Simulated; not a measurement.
MoPt2:

```xyz
3
Lattice="-1.3740 1.9575 4.1190 1.3740 -1.9575 4.1190 1.3740 1.9575 -4.1190" Properties=species:S:1:pos:R:3 pbc="T T T"
Pt    0.0000    0.0000    2.9080
Pt    0.0000    0.0000    5.3300
Mo    0.0000    0.0000    0.0000
```

| Property | Result |
| --- | --- |
| Program | unnamed code |
| Task | relaxation of cell and atoms |
| Functional | PBEsol |
| Potentials or basis | all-electron LAPW, scalar-relativistic |
| Basis error allowed | 0.002 eV/atom |
| k mesh | 12 × 12 × 12 |
| Occupations | fermi-dirac, width 0.05 eV |
| Spin | no spin polarisation |

At the start: volume 14.77 Å³/atom.

**Question.** Where does the relaxation end?

**Answer.** Over 7 steps the energy falls by 197.7 meV/atom and the volume is 14.87 Å³/atom (+0.7 %); space group Immm (No. 71, to 0.05 Å).

The path:
```tsv
step	energy change (eV)	largest force (eV/Å)	volume (Å³)
1	0.0000	4.9393	44.31
2	-0.5036	1.3785	44.12
3	-0.5839	0.2974	45.04
4	-0.5926	0.0436	44.50
5	-0.5930	0.0004	44.61
6	-0.5930	0.0003	44.61
7	-0.5930	0.0003	44.61
```

Final structure:
```
Pt Mo
1.0
    -1.37578    1.96170    4.13261
     1.37578   -1.96170    4.13261
     1.37578    1.96170   -4.13261
Pt Mo
2 1
Direct
  0.33664 0.33664 0.00000
  0.66336 0.66336 0.00000
  0.00000 0.00000 0.00000
```

Run time: the PBEsol cell relaxation behind this (3 atoms in its input) took 13 min on 2 threads of Arm Neoverse V2, with a peak memory of 2.2 GiB. The command was `dft run input.yaml --threads 2 --pin off --max-ram 8192MiB --backend cpu --events-out ev --progress --plain --runs-dir out`. The host was shared, and the program was a development build.
